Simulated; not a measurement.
# AlP under changes of volume

One of the cells (20.246 Å³/atom); the others are scaled copies at fixed shape and fractional positions:

```
CELL_PARAMETERS angstrom
0.00000 2.72550 2.72550
2.72550 0.00000 2.72550
2.72550 2.72550 0.00000
ATOMIC_POSITIONS crystal
P 0.75000 0.75000 0.75000
Al 0.00000 0.00000 0.00000
```

| Property | Result |
| --- | --- |
| Program | unnamed code |
| Functional | PBE |
| Potentials or basis | built-in PAW |
| Cutoff | 420 eV (not typed: the program's choice for these potentials) |
| k mesh | 8 × 8 × 8 |
| Occupations | fermi-dirac, width 0.05 eV |
| Spin | no spin polarisation |

```csv
volume (Å³/atom),energy over the lowest point (meV/atom),pressure (GPa),gap on the mesh (eV)
19.031,49.43,9.3,1.44
19.436,28.99,6.9,1.49
19.841,?,?,?
20.246,4.97,2.7,1.57
20.651,0.33,1.0,1.61
21.056,0.00,-0.7,1.65
21.461,3.55,-2.1,1.68
```

What does the run at 19.841 Å³/atom give?

Energy over the lowest point 14.35 meV/atom; pressure 4.7 GPa; gap on the mesh 1.53 eV.

Worked out: A Birch-Murnaghan fit of order 3 (a polynomial in V^(-2/3)) to the other rows has its minimum at 20.89 Å³/atom with B0 = V·E''(V) = 83 GPa and B' = 4.1. It gives 14.35 meV/atom at 19.841 Å³/atom, against the run's 14.35, and -dE/dV = 4.7 GPa, against 4.7. A straight line through the other rows of the gap, of slope 2 eV per unit of ln V, gives 1.53 eV, against the run's 1.53.

Energies are extrapolated to zero smearing.

A mesh can miss the band edges.

Time and hardware: 7 timed runs behind this (PBE single point; inputs of 2 atoms) took 0.93 to 1.1 s of wall time each (median 1 s), on one thread of Intel Xeon at 2.3 GHz. Launch command: `dft run input.yaml --threads 1 --pin off --max-ram 3584MiB --backend cpu --events-out ev --progress --plain --runs-dir out`. The hosts were shared, and the program was a development build.
